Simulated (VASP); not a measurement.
The system is HfPbO3.

```xyz
5
Lattice="4.1555 0.0000 0.0000 0.0000 4.1555 0.0000 0.0000 0.0000 4.1555" Properties=species:S:1:pos:R:3 pbc="T T T"
Pb    0.0000    0.0000    0.0000
Hf    2.0777    2.0777    2.0777
O     2.0777    2.0777    0.0000
O     2.0777    0.0000    2.0777
O     0.0000    2.0777    2.0777
```

The cell comes from a database or a generator and needn't be the stable form of this composition.

Base run:

| Item | Value |
| --- | --- |
| Program | VASP 6.6.1 |
| Functional | LDA |
| Potentials or basis | VASP PAW LDA potentials, release 64 (Pb_d, Hf_pv, O) |
| Cutoff | 520 eV |
| k mesh | 8 × 8 × 8 |
| Occupations | gaussian, width 0.02 eV |
| Spin | no spin polarisation |

Its results: band gap on the k mesh 2.30 eV, indirect (least direct gap 2.36 eV); pressure -9.9 GPa.

The run is repeated on the same cell with these changes: functional from LDA to PBEsol; potentials or basis from VASP PAW LDA potentials, release 64 (Pb_d, Hf_pv, O) to VASP PAW PBE potentials, release 64 (Pb_d, Hf_pv, O). What comes out?

Band gap on the k mesh 2.31 eV, indirect (least direct gap 2.38 eV); pressure -5.9 GPa.

Caveats: spin-orbit coupling is left out, which as a rule narrows the gap of such compounds by several tenths of an eV; the PAW data sets were made with another functional, which shifts forces and pressure a little (some runs).

Wall time of the runs with 5 atoms in the input: PBEsol band structure, 96 s; LDA band structure, 1.8 min. They ran on 2 MPI ranks of Intel Xeon Platinum 8488C (Sapphire Rapids). Launch command: `mpirun -np 2 vasp_std > vasp.out`. The times give a sense of scale, and aren't a controlled comparison. The hosts were shared with other jobs, which can slow a run.
